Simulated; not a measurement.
NMR crystallography of Mg₃V₂O₈: given against relaxed positions

Start: a computed structure from the Materials Project (it need not be an observed phase), taken as it stands.

Space group R-3m:H (No. 166); a = 5.9951, c = 13.7318 Å, γ = 120.00°.

```csv
site,Wyckoff,site symmetry,x,y,z
Mg,9e,.2/m,0.1667,0.3333,0.3333
V,6c,3m,0.0000,0.0000,0.8760
O6,18h,.m,0.8215,0.1785,0.4155
O7,6c,3m,0.0000,0.0000,0.7444
```

One atom of each set is listed; the run and its k-mesh use a cell of 13 atoms with edges of 5.74, 5.74, 5.74 Å.

The numbers come from a DFT calculation (PBE, plane waves and PAW, scalar-relativistic, 420 eV cutoff, Γ-centred 5×5×5 k-points, Fermi–Dirac smearing 0.02 eV).

The largest force at the start is 0.17 eV/Å. Relaxing the ions at fixed cell moves them by 0.008 Å at most (atom 11, O) and 0.006 Å rms. End positions:

Mg (0.1667, 0.3333, 0.3333)
V (0.0000, 0.0000, 0.8760)
O6 (0.8215, 0.1785, 0.4161)
O7 (0.0000, 0.0000, 0.7443)

```json
{"site": "Mg", "moved (Å)": "0.000", "first shell before": "6 O at 2.03–2.12 Å", "first shell after": "6 O at 2.03–2.12 Å", "V_zz before (10²¹ V/m²)": "1.20", "η before": "0.89"}
{"site": "V", "moved (Å)": "0.000", "first shell before": "4 O at 1.71–1.81 Å", "first shell after": "4 O at 1.70–1.81 Å", "V_zz before (10²¹ V/m²)": "0.083", "η before": "0.00"}
{"site": "O6", "moved (Å)": "0.008", "first shell before": "1 V at 1.71 Å, 2 Mg at 2.12 Å", "first shell after": "1 V at 1.70 Å, 2 Mg at 2.12 Å", "V_zz before (10²¹ V/m²)": "2.70", "η before": "0.08"}
{"site": "O7", "moved (Å)": "0.002", "first shell before": "1 V at 1.81 Å, 3 Mg at 2.03 Å", "first shell after": "1 V at 1.81 Å, 3 Mg at 2.03 Å", "V_zz before (10²¹ V/m²)": "3.87", "η before": "0.00"}
```

(1) How do the gradients change?

## Answers

(1) 

```tsv
site	V_zz after	η after	change of V_zz
Mg	1.21	0.98	+0.01
V	0.43	0.00	+0.35
O6	2.64	0.12	-0.06
O7	3.92	0.00	+0.05
```

The largest change of V_zz is on V, from 0.083 to 0.43. In per cent, |V_zz| changes by +1 on Mg, -2 to +1 on O (all sites that start above 0.5).

Time and hardware: of two timed runs behind this (inputs of 13 atoms), the shorter needed 17 s of wall time and the longer 36 s, on one thread of Arm Neoverse V2. Launch command: `dft run input.yaml --threads 1 --pin off --max-ram 2560MiB --backend cpu --events-out ev --progress --plain --runs-dir out`. The hosts were shared, and the program was a development build.
